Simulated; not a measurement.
## Varying the input for SnAs

The reference input for the program (plane-wave DFT with PAW):

```yaml
crystal:
  lattice:
    - [0.0, 2.8405, 2.8405]
    - [2.8405, 0.0, 2.8405]
    - [2.8405, 2.8405, 0.0]
  atoms:
    - { symbol: Sn, position: [0.0, 0.0, 0.0] }
    - { symbol: As, position: [0.5, 0.5, 0.5] }
basis:
  ecutwfc: 420
kpoints:
  mp_grid: { grid: [8, 8, 8] }
hamiltonian:
  xc: pbe
scf:
  occupations: { method: gaussian, width: 0.1 }
output:
  forces: true
  stress: true
  eigenvalues: true
```

Command:

```bash
dft run input.yaml --threads 1 --pin off --max-ram 1331MiB --backend cpu --events-out ev --progress --plain --runs-dir out
```

The run converges in 6 SCF iterations on 29 irreducible k-points: pressure 4.86 GPa, no gap.

Settings here are deliberately varied, not converged. Each trial's input is given as a difference from the reference's; energies are extrapolated to zero smearing where there is one, and pressure is positive in compression.

**Question.** Trial 1 (volume scaled):

```diff
 crystal:
   lattice:
-    - [0.0, 2.8405, 2.8405]
-    - [2.8405, 0.0, 2.8405]
-    - [2.8405, 2.8405, 0.0]
+    - [0.0, 2.9052893104, 2.9052893104]
+    - [2.9052893104, 0.0, 2.9052893104]
+    - [2.9052893104, 2.9052893104, 0.0]
 basis:
-  ecutwfc: 420
+  ecutwfc: "16 Ha"
 kpoints:
-  mp_grid: { grid: [8, 8, 8] }
+  mp_grid: { kspacing: 0.74 }
 hamiltonian:
-  xc: pbe
+  xc: blyp
+accuracy: medium
```

What does the program give?

**Answer.** The run converges in 6 SCF iterations on 4 irreducible k-points: pressure 6.04 GPa, no gap.

**Question.** Trial 2 (origin moved):

```diff
 crystal:
   atoms:
-    - { symbol: Sn, position: [0.0, 0.0, 0.0] }
-    - { symbol: As, position: [0.5, 0.5, 0.5] }
+    - { symbol: Sn, position: [0.625, 0.846, 0.499] }
+    - { symbol: As, position: [1.125, 1.346, 0.999] }
 kpoints:
-  mp_grid: { grid: [8, 8, 8] }
+  mp_grid: { kspacing: 0.41 }
 hamiltonian:
-  xc: pbe
+  xc: pbesol
 scf:
-  occupations: { method: gaussian, width: 0.1 }
+  occupations: { method: cold }
+  n_extra_bands: 8
+  max_iter: 80
+  convergence: { dr2_threshold: "1e-7 eV" }
```

What does the program give?

**Answer.** The run converges in 6 SCF iterations on 10 irreducible k-points: pressure 0.95 GPa, no gap. It warns that the SCF threshold is loose for the stress.

**Question.** Trial 3 (origin moved):

```diff
 crystal:
   atoms:
-    - { symbol: Sn, position: [0.0, 0.0, 0.0] }
-    - { symbol: As, position: [0.5, 0.5, 0.5] }
+    - { symbol: Sn, position: [0.153, 0.424, 0.433] }
+    - { symbol: As, position: [0.653, 0.924, 0.933] }
 kpoints:
-  mp_grid: { grid: [8, 8, 8] }
+  mp_grid: { kspacing: 0.83 }
 hamiltonian:
-  xc: pbe
+  xc: lda
 scf:
-  occupations: { method: gaussian, width: 0.1 }
+  occupations: { method: tetrahedron_uncorrected }
+  n_extra_bands: 3
+  mixing: { ndim: 12 }
+  max_iter: 84
 output:
+  dos: {}
```

What happens?

**Answer.** The run converges in 8 SCF iterations on 4 irreducible k-points: pressure 2.45 GPa, no gap. It warns that the printed bands weren't solved further after the SCF.

**Question.** Trial 4:

```diff
 basis:
-  ecutwfc: 420
+  ecutwfc: "48 Ry"
 kpoints:
-  mp_grid: { grid: [8, 8, 8] }
+  mp_grid: { grid: [6, 6, 6], shift: [0.25, 0.25, 0.25] }
```

How does this run end?

**Answer.** The run converges in 7 SCF iterations on 56 irreducible k-points: energy 10.9 meV per atom below the reference, pressure 4.68 GPa, no gap. It warns that the mesh lowers the symmetry.

**Question.** Trial 5:

```diff
 kpoints:
-  mp_grid: { grid: [8, 8, 8] }
+  mp_grid: { grid: [2, 2, 2], shift: [0, 0, 0.5] }
 scf:
+  lower_state_search: "off"
```

What happens?

**Answer.** The run converges in 8 SCF iterations on 2 irreducible k-points: energy 54.7 meV per atom below the reference, pressure 5.59 GPa, no gap. It warns that the mesh lowers the symmetry.

**Question.** Trial 6 (atoms thrown far):

```diff
 crystal:
   atoms:
-    - { symbol: Sn, position: [0.0, 0.0, 0.0] }
-    - { symbol: As, position: [0.5, 0.5, 0.5] }
+    - { symbol: Sn, position: [-0.5706450555, 0.327446061, 0.0773700213], spin: -24.0 }
+    - { symbol: As, position: [0.0456572771, 0.8671137108, 0.5892982086] }
 kpoints:
-  mp_grid: { grid: [8, 8, 8] }
+  mp_grid: { grid: [4, 1, 2] }
 scf:
-  occupations: { method: gaussian, width: 0.1 }
+  occupations: { method: cold, width: 0.017 }
+  lower_state_search: "off"
+  max_iter: 53
 output:
+  populations: true
+magnetization:
+  spin_polarized: true
```

How does this run end?

**Answer.** The run converges in 17 SCF iterations on 6 irreducible k-points: energy 1.74 eV per atom above the reference, pressure 25.98 GPa, largest force 2.433 eV/Å, gap on the sampled k-points 0.83 eV (the reference is a metal, so it comes from the sampling or the changed settings), cell moment 0.00 μB. It warns that the count of filled bands differs between k-points; that the starting moments were lost; that the state wasn't tested for a lower one.

Wall times with 2 atoms in the input: LDA single point, 2.2 s; PBEsol single point, 2.4 s; BLYP single point, 2.8 s; PBE single point (4 runs), 2.9 to 12 s each. They ran on one thread (processor not recorded). The times give a sense of scale, and aren't a controlled comparison. The program was a development build.
